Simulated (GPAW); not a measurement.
The system is Ge.

```
CELL_PARAMETERS angstrom
-2.57449 2.57449 1.39741
2.57449 -2.57449 1.39741
2.57449 2.57449 -1.39741
ATOMIC_POSITIONS crystal
Ge 0.50000 0.50000 0.00000
Ge 0.25000 0.75000 0.50000
```

This isn't the form of Ge at room conditions, which is diamond.

| Quantity | Value |
| --- | --- |
| Program | GPAW 26.7.0 |
| Task | relaxation of cell and atoms |
| Functional | PBE |
| Potentials or basis | GPAW PAW data sets (gpaw-data 1.2.1) |
| Cutoff | 600 eV |
| Basis | pw |
| k mesh | 11 × 11 × 11 |
| Occupations | fermi-dirac, width 0.05 eV |
| Spin | no spin polarisation |

At the start: pressure 3.1 GPa; volume 18.52 Å³/atom.

How do energy, volume and symmetry change on relaxing?

Over 6 steps the energy falls by 7.3 meV/atom and the volume is 19.30 Å³/atom (+4.2 %); space group I4_1/amd (No. 141, to 0.05 Å).

Step by step:
| step | energy change (eV) | largest force (eV/Å) | pressure (GPa) | volume (Å³) |
| --- | --- | --- | --- | --- |
| 1 | 0.0000 | 0.0000 | 3.05 | 37.05 |
| 2 | -0.0049 | 0.0000 | 2.43 | 37.33 |
| 3 | -0.0144 | 0.0000 | 0.09 | 38.51 |
| 4 | -0.0144 | 0.0000 | 0.00 | 38.56 |
| 5 | -0.0145 | 0.0000 | -0.03 | 38.57 |
| 6 | -0.0145 | 0.0000 | -0.07 | 38.60 |

Final structure:
```xyz
2
Lattice="-2.6129 2.6129 1.4134 2.6129 -2.6129 1.4134 2.6129 2.6129 -1.4134" Properties=species:S:1:pos:R:3 pbc="T T T"
Ge    0.0000    0.0000    1.4134
Ge    2.6129    0.0000    0.7067
```

Caveat: the real-space grid changes only in steps as the cell moves.

The PBE cell relaxation behind this (2 atoms in its input) took 2.8 min of wall time on one thread of Arm Neoverse V1. The host was shared with other jobs.
